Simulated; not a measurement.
# NbTe2 (P-3m1): equation of state

Aim: energy against volume of NbTe2 in PBEsol, for its equilibrium volume and stiffness.

All numbers are computed with an electronic-structure code; they aren't measurements. Logs are shortened: lines on timing, memory, paths and dates and some standing lists are left out, and cuts for length are marked.

## 1. The structure

The structure is trigonal, space group P-3m1 (No. 164). The conventional cell has a = 3.720 Å, b = 3.720 Å, c = 7.148 Å, α = 90.00°, β = 90.00°, γ = 120.00°. Around Te (site symmetry 3m) lie 3 Nb at 2.81 Å. Around Nb (site symmetry -3m) lie 6 Te at 2.81 Å.

Measurements of this composition are mostly on another form, of space group No. 12.

## 2. Single point, PBEsol, 26.85 Å³/atom (volume scaled by 0.94)

The input, input.yaml:

```yaml
crystal:
  lattice:
    - [3.6445149301, 0.0, 0.0]
    - [-1.822257465, 3.1562425139, 0.0]
    - [0.0, 0.0, 7.0023425338]
  atoms:
    - { symbol: Te, position: [0.3333333333, 0.6666666667, 0.25436777] }
    - { symbol: Te, position: [0.6666666667, 0.3333333333, 0.74563223] }
    - { symbol: Nb, position: [0.0, 0.0, 0.0] }
hamiltonian:
  xc: pbesol
  pseudopotentials: { kind: paw }
kpoints:
  mp_grid: { grid: [8, 8, 4] }
scf:
  occupations: { method: fermi_dirac, width: 0.05 }
output:
  forces: true
  stress: true
  eigenvalues: true
```

Potentials or basis: built-in PAW.

The run is started by

```
$ dft run input.yaml --threads 2 --pin off --max-ram 5632MiB --backend cpu --events-out ev --progress --plain --runs-dir out
```

Log:

```text
Warning: RAYON_NUM_THREADS=2 ignored (pool sized by the plan → 2); use --threads N
Engine: dft, aarch64-unknown-linux-gnu
Pseudopotentials: kind: paw
Pseudopotential: Te, paw, valence charge 16, recommended cutoff 420 eV (normal), Te.paw
Pseudopotential: Nb, paw, valence charge 13, recommended cutoff 420 eV (normal), Nb.paw
Functional definition: PBEsol
  exchange = pbesol_x
  correlation = pbesol_c
Crystal: 3 atoms, lattice volume = 80.548 Å³
Basis set: ecut = 420 eV, 1547 PW (Γ), exchange–correlation on 50×50×96 points (8 copies of the dense FFT grid, shifted against one another)
Bands: 27, of which v1, the nominal top of the filled ones, is band 23 counted from 1 (22 counted from 0)
Symmetry: 12 space group operations
Space group: P-3m1 (ITA 164), of the structure as read, at distance tolerance 4.3e-5 Å
k-points: 35 of 256
Non-local potential: Te, projectors of the file, l = 0: 2, l = 1: 2, l = 2: 2, l = 3: 2
Non-local potential: Nb, projectors of the file, l = 0: 3, l = 1: 2, l = 2: 2, l = 3: 1
PAW form: soft (Blöchl's): semilocal exchange-correlation on the pseudo side does not see the compensation charge
PAW frozen core: Te, regenerated for the run's functional, and the local potential with it (the file was generated under x = pbe(κ = 0.804, μ = 0.2195149727645171), c = pbe(β = 0.06672455060314922))
PAW frozen core: Nb, regenerated for the run's functional, and the local potential with it (the file was generated under x = pbe(κ = 0.804, μ = 0.2195149727645171), c = pbe(β = 0.06672455060314922))
PAW one-centre angular grid: Te, 590 points (default); XC on 64 Gauss nodes
PAW one-centre angular grid: Nb, 590 points (default); XC on 64 Gauss nodes
Initial density: superposition of atomic densities (neutral atoms: chi_scale 0, normalization atom), corrected by the library's trained network
Initial wavefunctions: pseudopotential atomic-orbital guess
Functional: x = pbesol(κ = 0.804, μ = 0.12345679012345678), c = pbesol(β = 0.046)
SCF iter   1: F=—  HF=-18299.770120 eV  |F-HF|=—  |Δ(HF+E_count)|=         —  Δρ=3.32e-3  dr2=8.19e-3  ethr=1.77e-3  ⟨swp⟩=6.4  Hψ=4309  notcnv=0
preconditioner: auto → LDOS  [metal: Δε(μ)=0.057 eV  Ē_g=6.941 eV  σ=0.050 eV  W_gap=0.28  n_scr=22 (ndim 8)  ℏωp=17.1 eV  f_vac=0.023  D(μ)=2.15/eV (n_scr^D=22)  β→1.0]
SCF iter   2: F=—  HF=-18299.767596 eV  |F-HF|=—  |Δ(HF+E_count)|=   2.52e-3  Δρ=9.86e-4  dr2=6.64e-4  ethr=1.82e-5  ⟨swp⟩=2.7  Hψ=2115  notcnv=0
SCF iter   3: F=—  HF=-18299.767389 eV  |F-HF|=—  |Δ(HF+E_count)|=   2.08e-4  Δρ=3.45e-4  dr2=1.22e-4  ethr=1.48e-6  ⟨swp⟩=2.0  Hψ=1718  notcnv=0
SCF iter   4: F=—  HF=-18299.767351 eV  |F-HF|=—  |Δ(HF+E_count)|=   3.75e-5  Δρ=1.05e-4  dr2=1.30e-5  ethr=2.71e-7  ⟨swp⟩=2.0  Hψ=1694  notcnv=0
SCF iter   5: F=—  HF=-18299.767349 eV  |F-HF|=—  |Δ(HF+E_count)|=   2.56e-6  Δρ=2.19e-5  dr2=3.33e-7  ethr=2.88e-8  ⟨swp⟩=2.0  Hψ=1690  notcnv=0
SCF iter   6: F=-18299.767349 eV  HF=-18299.767349 eV  |F-HF|=3.56e-8  |Δ(HF+E_count)|=   3.87e-8  Δρ=7.52e-6  dr2=5.48e-8  ethr=2.22e-10  ⟨swp⟩=6.0  Hψ=3995  notcnv=0
SCF 1 converged in 6 iterations: F = -18299.767349 eV  dr2 = 5.48e-8
SCF converged after 6 iterations
Free energy (F): -18299.767349 eV
Harris-Foulkes:  -18299.767349 eV  (|F-HF|=3.56e-8)
Internal energy: -18299.749426 eV  (E = F + TS)
E sigma→0 (E₀):  -18299.758387 eV
Entropy (-TS):   -0.017923 eV (-5.974 meV/atom)
Fermi energy:    11.530268 eV
--- Per-component energies (eV) ---
  E_band       = -596.233612
  E_kinetic    = 757.828474
  E_local      = -3578.199165  (includes V_loc(G=0)·N_el)
  E_nonlocal   = -493.351833
  E_hartree    = 2004.831772
  E_xc         = -422.027284
  E_vxc        = -421.952798  (∫ρ·V_xc dr)
  E_paw        = -12187.979461  (= ΣΔE_a)
  E_vpaw       = -870.222148  (= ΣTr[D̂ρ^β])
  E_aug_tail   = -0.000377  (compensation charges beyond the density's cutoff)
  E_ewald      = -4381.789893
  E_core_change = 0.938339  (= ΣΔE_core)
  E_smearing   = -0.017923  (= −TS)
  E_closure    = 0.000000  (closes the sum)
  Σ components = -18299.767349   (vs F -18299.767349, Δ=0.00e0)
--- Forces (eV/Å), atoms counted from 1 ---
  atom   1  Te     0.00000000    -0.00000000     0.62797171
  atom   2  Te    -0.00000000     0.00000000    -0.62797171
  atom   3  Nb     0.00000000    -0.00000000     0.00000000
  max |Σ_I F_I| component: 2.31e-18 eV/Å
--- Stress (GPa, compression-positive) ---
        0.595319      -0.000000       0.000000
       -0.000000       0.595319      -0.000000
        0.000000      -0.000000       2.883686
  P = ⅓ Tr σ = 1.3581 GPa (13.581 kbar)
--- Band table (eV; the first three rows and the last of 35) ---
  k-point 0: bands = ["-43.6878", "-25.2266", "-25.2266", "-25.2227", "-25.2227", "-25.1841", "-25.1841", "-25.1838", "-25.1838", "-25.1660", "-25.1637", "-19.7977", "-19.7694", "-19.7694", "-1.3519", "-0.0643", "5.8026", "9.2022", "9.2022", "10.8892", "10.9461", "11.4914", "11.4914", "12.6342", "12.6342", "15.3153", "15.3153"]
  k-point 1: bands = ["-43.6878", "-25.2268", "-25.2268", "-25.2225", "-25.2225", "-25.1843", "-25.1843", "-25.1836", "-25.1836", "-25.1657", "-25.1641", "-19.7977", "-19.7694", "-19.7694", "-1.2398", "-0.2563", "6.2618", "9.2146", "9.2146", "9.4882", "11.4883", "11.4883", "11.7780", "12.5505", "12.5505", "15.4694", "15.4694"]
  k-point 2: bands = ["-43.6878", "-25.2270", "-25.2270", "-25.2224", "-25.2224", "-25.1844", "-25.1844", "-25.1835", "-25.1835", "-25.1650", "-25.1647", "-19.7978", "-19.7694", "-19.7694", "-1.0678", "-0.5032", "7.0083", "8.4000", "9.2271", "9.2271", "11.4852", "11.4852", "12.0179", "12.4722", "12.4722", "15.6242", "15.6242"]
  k-point 34: bands = ["-43.6762", "-25.2253", "-25.2174", "-25.2149", "-25.2138", "-25.1897", "-25.1891", "-25.1864", "-25.1839", "-25.1572", "-25.1568", "-19.8993", "-19.8547", "-19.7407", "0.6904", "0.8801", "6.5727", "7.0123", "7.7830", "8.2370", "8.7510", "9.2125", "11.8422", "12.5909", "12.9330", "14.6151", "15.7543"]
```

Run time: 3.6 s. Hardware: 2 threads of Arm Neoverse N1, shared host; peak memory 0.38 GiB.

What came out:

* Free energy: -18299.7673 eV
* Pressure: 1.4 GPa
* Largest force: 0.628 eV/Å
* Band gap on the k mesh: none (metal or under the smearing width)

Caveat: this functional lacks dispersion, which binds the layers, so the pressure and a relaxed spacing across them are unreliable; the PAW data sets come from PBE, with cores solved anew for the run's functional, which leaves a small shift of forces and pressure.

## 3. Single point, PBEsol, 27.42 Å³/atom (volume scaled by 0.96)

Changes to input.yaml since step 2:

```diff
@@ -2,5 +2,5 @@
   lattice:
-    - [3.6445149301, 0.0, 0.0]
-    - [-1.822257465, 3.1562425139, 0.0]
-    - [0.0, 0.0, 7.0023425338]
+    - [3.6701813738, 0.0, 0.0]
+    - [-1.8350906868, 3.1784703062, 0.0]
+    - [0.0, 0.0, 7.05165643]
   atoms:
```

Potentials or basis: built-in PAW.

The run is started by

```
$ dft run input.yaml --threads 2 --pin off --max-ram 5632MiB --backend cpu --events-out ev --progress --plain --runs-dir out
```

Run time: 3.7 s. Hardware: 2 threads of Arm Neoverse N1, shared host; peak memory 0.38 GiB.

It converged, with:

| Property | Result |
| --- | --- |
| Free energy | -18299.7720 eV |
| Pressure | -0.4 GPa |
| Largest force | 0.356 eV/Å |
| Band gap on the k mesh | none (metal or under the smearing width) |

Caveat: this functional lacks dispersion, which binds the layers, so the pressure and a relaxed spacing across them are unreliable; the PAW data sets come from PBE, with cores solved anew for the run's functional, which leaves a small shift of forces and pressure.

## 4. Single point, PBEsol, 27.99 Å³/atom (volume scaled by 0.98)

Changes to input.yaml since step 3:

```diff
@@ -2,5 +2,5 @@
   lattice:
-    - [3.6701813738, 0.0, 0.0]
-    - [-1.8350906868, 3.1784703062, 0.0]
-    - [0.0, 0.0, 7.05165643]
+    - [3.6954937694, 0.0, 0.0]
+    - [-1.8477468846, 3.2003914837, 0.0]
+    - [0.0, 0.0, 7.1002900801]
   atoms:
```

Potentials or basis: built-in PAW.

The run is started by

```
$ dft run input.yaml --threads 2 --pin off --max-ram 5632MiB --backend cpu --events-out ev --progress --plain --runs-dir out
```

Log:

```text
Warning: RAYON_NUM_THREADS=2 ignored (pool sized by the plan → 2); use --threads N
[... 7 set-up lines as earlier in the session ...]
Crystal: 3 atoms, lattice volume = 83.975 Å³
Basis set: ecut = 420 eV, 1643 PW (Γ), exchange–correlation on 50×50×96 points (8 copies of the dense FFT grid, shifted against one another)
Bands: 27, of which v1, the nominal top of the filled ones, is band 23 counted from 1 (22 counted from 0)
[... 1 set-up line as earlier in the session ...]
Space group: P-3m1 (ITA 164), of the structure as read, at distance tolerance 4.4e-5 Å
k-points: 35 of 256
[... 10 set-up lines as earlier in the session ...]
SCF iter   1: F=—  HF=-18299.761090 eV  |F-HF|=—  |Δ(HF+E_count)|=         —  Δρ=3.20e-3  dr2=7.92e-3  ethr=1.77e-3  ⟨swp⟩=6.3  Hψ=4329  notcnv=0
preconditioner: auto → LDOS  [metal: Δε(μ)=0.053 eV  Ē_g=6.734 eV  σ=0.050 eV  W_gap=0.26  n_scr=22 (ndim 8)  ℏωp=16.7 eV  f_vac=0.031  D(μ)=2.47/eV (n_scr^D=22)  β→1.0]
SCF iter   2: F=—  HF=-18299.758584 eV  |F-HF|=—  |Δ(HF+E_count)|=   2.51e-3  Δρ=8.88e-4  dr2=5.98e-4  ethr=1.76e-5  ⟨swp⟩=2.9  Hψ=2135  notcnv=0
SCF iter   3: F=—  HF=-18299.758467 eV  |F-HF|=—  |Δ(HF+E_count)|=   1.17e-4  Δρ=3.40e-4  dr2=1.05e-4  ethr=1.33e-6  ⟨swp⟩=2.0  Hψ=1734  notcnv=0
SCF iter   4: F=—  HF=-18299.758434 eV  |F-HF|=—  |Δ(HF+E_count)|=   3.37e-5  Δρ=1.12e-4  dr2=1.26e-5  ethr=2.33e-7  ⟨swp⟩=2.0  Hψ=1694  notcnv=0
SCF iter   5: F=—  HF=-18299.758434 eV  |F-HF|=—  |Δ(HF+E_count)|=   7.43e-7  Δρ=2.55e-5  dr2=4.60e-7  ethr=2.79e-8  ⟨swp⟩=2.0  Hψ=1690  notcnv=0
SCF iter   6: F=-18299.758434 eV  HF=-18299.758434 eV  |F-HF|=5.17e-8  |Δ(HF+E_count)|=   8.14e-8  Δρ=7.94e-6  dr2=7.34e-8  ethr=2.22e-10  ⟨swp⟩=6.0  Hψ=3990  notcnv=0
SCF 1 converged in 6 iterations: F = -18299.758434 eV  dr2 = 7.34e-8
SCF converged after 6 iterations
Free energy (F): -18299.758434 eV
Harris-Foulkes:  -18299.758434 eV  (|F-HF|=5.17e-8)
Internal energy: -18299.738299 eV  (E = F + TS)
E sigma→0 (E₀):  -18299.748367 eV
Entropy (-TS):   -0.020135 eV (-6.712 meV/atom)
Fermi energy:    10.865840 eV
--- Per-component energies (eV) ---
  E_band       = -624.067453
  E_kinetic    = 754.894531
  E_local      = -3669.074585  (includes V_loc(G=0)·N_el)
  E_nonlocal   = -493.578862
  E_hartree    = 2036.993307
  E_xc         = -420.755799
  E_vxc        = -420.270900  (∫ρ·V_xc dr)
  E_paw        = -12187.811202  (= ΣΔE_a)
  E_vpaw       = -870.024963  (= ΣTr[D̂ρ^β])
  E_aug_tail   = -0.000337  (compensation charges beyond the density's cutoff)
  E_ewald      = -4321.343691
  E_core_change = 0.938339  (= ΣΔE_core)
  E_smearing   = -0.020135  (= −TS)
  E_closure    = -0.000000  (closes the sum)
  Σ components = -18299.758434   (vs F -18299.758434, Δ=0.00e0)
--- Forces (eV/Å), atoms counted from 1 ---
  atom   1  Te    -0.00000000     0.00000000     0.10337100
  atom   2  Te    -0.00000000    -0.00000000    -0.10337100
  atom   3  Nb    -0.00000000    -0.00000000     0.00000000
  max |Σ_I F_I| component: 2.31e-18 eV/Å
--- Stress (GPa, compression-positive) ---
       -2.636590       0.000000      -0.000000
        0.000000      -2.636590       0.000000
       -0.000000       0.000000      -0.921528
  P = ⅓ Tr σ = -2.0649 GPa (-20.649 kbar)
--- Band table (eV; the first three rows and the last of 35) ---
  k-point 0: bands = ["-44.4451", "-25.8439", "-25.8439", "-25.8409", "-25.8409", "-25.8043", "-25.8043", "-25.8041", "-25.8041", "-25.7867", "-25.7848", "-20.5181", "-20.5181", "-20.5147", "-1.7822", "-0.6037", "5.3554", "8.6258", "8.6258", "10.1970", "10.3561", "10.8445", "10.8445", "11.8529", "11.8529", "14.4409", "14.4409"]
  k-point 1: bands = ["-44.4451", "-25.8440", "-25.8440", "-25.8408", "-25.8408", "-25.8045", "-25.8045", "-25.8039", "-25.8039", "-25.7864", "-25.7851", "-20.5181", "-20.5181", "-20.5147", "-1.6785", "-0.7757", "5.7858", "8.6376", "8.6376", "8.9001", "10.8417", "10.8417", "11.0851", "11.7758", "11.7758", "14.5795", "14.5795"]
  k-point 2: bands = ["-44.4451", "-25.8442", "-25.8442", "-25.8407", "-25.8407", "-25.8046", "-25.8046", "-25.8037", "-25.8037", "-25.7859", "-25.7857", "-20.5181", "-20.5181", "-20.5147", "-1.5200", "-0.9988", "6.4842", "7.8615", "8.6496", "8.6496", "10.8389", "10.8389", "11.3008", "11.7034", "11.7034", "14.7183", "14.7183"]
  k-point 34: bands = ["-44.4358", "-25.8421", "-25.8363", "-25.8340", "-25.8333", "-25.8091", "-25.8086", "-25.8065", "-25.8043", "-25.7794", "-25.7790", "-20.6262", "-20.5892", "-20.4690", "0.1150", "0.2774", "6.1034", "6.5363", "7.2629", "7.6987", "8.1590", "8.5916", "11.1935", "11.8962", "12.1987", "13.8159", "14.8657"]
```

Wall time 3.7 s (2 threads of Arm Neoverse N1, shared host); peak memory 0.38 GiB.

What came out:

```yaml
Free_energy: -18299.7584 eV
Pressure: -2.1 GPa
Largest_force: 0.103 eV/Å
Band_gap_on_the_k_mesh: none (metal or under the smearing width)
```

Caveat: this functional lacks dispersion, which binds the layers, so the pressure and a relaxed spacing across them are unreliable; the PAW data sets come from PBE, with cores solved anew for the run's functional, which leaves a small shift of forces and pressure.

## 5. Single point, PBEsol, 28.56 Å³/atom

Changes to input.yaml since step 4:

```diff
@@ -2,5 +2,5 @@
   lattice:
-    - [3.6954937694, 0.0, 0.0]
-    - [-1.8477468846, 3.2003914837, 0.0]
-    - [0.0, 0.0, 7.1002900801]
+    - [3.7204640793, 0.0, 0.0]
+    - [-1.8602320396, 3.2220164065, 0.0]
+    - [0.0, 0.0, 7.1482664684]
   atoms:
```

The run is started by

```
$ dft run input.yaml --threads 2 --pin off --max-ram 5632MiB --backend cpu --events-out ev --progress --plain --runs-dir out
```

It took 3.8 s on 2 threads of Arm Neoverse N1, shared host; peak memory 0.38 GiB.

It converged, with:

```
Free energy            : -18299.7285 eV
Pressure               : -3.5 GPa
Largest force          : 0.131 eV/Å
Band gap on the k mesh : none (metal or under the smearing width)
```

Caveat: this functional lacks dispersion, which binds the layers, so the pressure and a relaxed spacing across them are unreliable; the PAW data sets come from PBE, with cores solved anew for the run's functional, which leaves a small shift of forces and pressure.

## 6. Single point, PBEsol, 29.13 Å³/atom (volume scaled by 1.02)

Changes to input.yaml since step 5:

```diff
@@ -2,5 +2,5 @@
   lattice:
-    - [3.7204640793, 0.0, 0.0]
-    - [-1.8602320396, 3.2220164065, 0.0]
-    - [0.0, 0.0, 7.1482664684]
+    - [3.7451036323, 0.0, 0.0]
+    - [-1.8725518161, 3.2433548854, 0.0]
+    - [0.0, 0.0, 7.1956073611]
   atoms:
@@ -20 +20,5 @@
   eigenvalues: true
+  write_density: true
+  write_potential: true
+  elf: true
+  volumetric_format: npy
```

Potentials or basis: built-in PAW.

The run is started by

```
$ dft run input.yaml --threads 2 --pin off --max-ram 5632MiB --backend cpu --events-out ev --progress --plain --runs-dir out
```

Run time: 6.1 s. Hardware: 2 threads of Arm Neoverse N1, shared host; peak memory 0.4 GiB.

The run converged. Its results:

- Free energy: -18299.6839 eV
- Pressure: -4.8 GPa
- Largest force: 0.349 eV/Å
- Band gap on the k mesh: none (metal or under the smearing width)

Caveat: this functional lacks dispersion, which binds the layers, so the pressure and a relaxed spacing across them are unreliable; the PAW data sets come from PBE, with cores solved anew for the run's functional, which leaves a small shift of forces and pressure.

## 7. Single point, PBEsol, 29.71 Å³/atom (volume scaled by 1.04)

Changes to input.yaml since step 6:

```diff
@@ -2,5 +2,5 @@
   lattice:
-    - [3.7451036323, 0.0, 0.0]
-    - [-1.8725518161, 3.2433548854, 0.0]
-    - [0.0, 0.0, 7.1956073611]
+    - [3.7694231685, 0.0, 0.0]
+    - [-1.8847115842, 3.2644162215, 0.0]
+    - [0.0, 0.0, 7.2423333935]
   atoms:
@@ -20,5 +20 @@
   eigenvalues: true
-  write_density: true
-  write_potential: true
-  elf: true
-  volumetric_format: npy
```

The run is started by

```
$ dft run input.yaml --threads 2 --pin off --max-ram 5632MiB --backend cpu --events-out ev --progress --plain --runs-dir out
```

Wall time 4 s (2 threads of Arm Neoverse N1, shared host); peak memory 0.39 GiB.

The run converged. Its results:

| Property | Result |
| --- | --- |
| Free energy | -18299.6264 eV |
| Pressure | -5.9 GPa |
| Largest force | 0.551 eV/Å |
| Band gap on the k mesh | none (metal or under the smearing width) |

Caveat: this functional lacks dispersion, which binds the layers, so the pressure and a relaxed spacing across them are unreliable; the PAW data sets come from PBE, with cores solved anew for the run's functional, which leaves a small shift of forces and pressure.

## 8. Single point, PBEsol, 30.28 Å³/atom (volume scaled by 1.06)

Changes to input.yaml since step 7:

```diff
@@ -2,5 +2,5 @@
   lattice:
-    - [3.7694231685, 0.0, 0.0]
-    - [-1.8847115842, 3.2644162215, 0.0]
-    - [0.0, 0.0, 7.2423333935]
+    - [3.7934328806, 0.0, 0.0]
+    - [-1.8967164403, 3.2852092421, 0.0]
+    - [0.0, 0.0, 7.2884641493]
   atoms:
@@ -20 +20,5 @@
   eigenvalues: true
+  write_density: true
+  write_potential: true
+  elf: true
+  volumetric_format: npy
```

The run is started by

```
$ dft run input.yaml --threads 2 --pin off --max-ram 5632MiB --backend cpu --events-out ev --progress --plain --runs-dir out
```

Run time: 5.7 s. Hardware: 2 threads of Arm Neoverse N1, shared host; peak memory 0.4 GiB.

The run converged. Its results:

* Free energy: -18299.5572 eV
* Pressure: -7.0 GPa
* Largest force: 0.739 eV/Å
* Band gap on the k mesh: none (metal or under the smearing width)

Caveat: this functional lacks dispersion, which binds the layers, so the pressure and a relaxed spacing across them are unreliable; the PAW data sets come from PBE, with cores solved anew for the run's functional, which leaves a small shift of forces and pressure.

## 9. Equation of state, PBEsol

Potentials or basis: built-in PAW.

No new run: the results of the series are fitted here.

Results:

```
Equilibrium volume                        : 27.27 Å³/atom
Bulk modulus at fixed shape and positions : 84 GPa
Pressure derivative of the bulk modulus   : 4.4
```

Energy against volume, from the lowest point:
```tsv
volume (Å³/atom)	energy (meV/atom)
26.849	1.56
27.421	0.00
27.992	4.53
28.563	14.51
29.134	29.36
29.706	48.54
30.277	71.60
```

Caveat: the cell was scaled at fixed shape and fractional positions, which overstates the stiffness of a crystal with free parameters, most of all of layers and chains; this functional lacks dispersion, which binds the layers, so the pressure and a relaxed spacing across them are unreliable. The run has no spin-orbit coupling, so splittings on Te are missing.
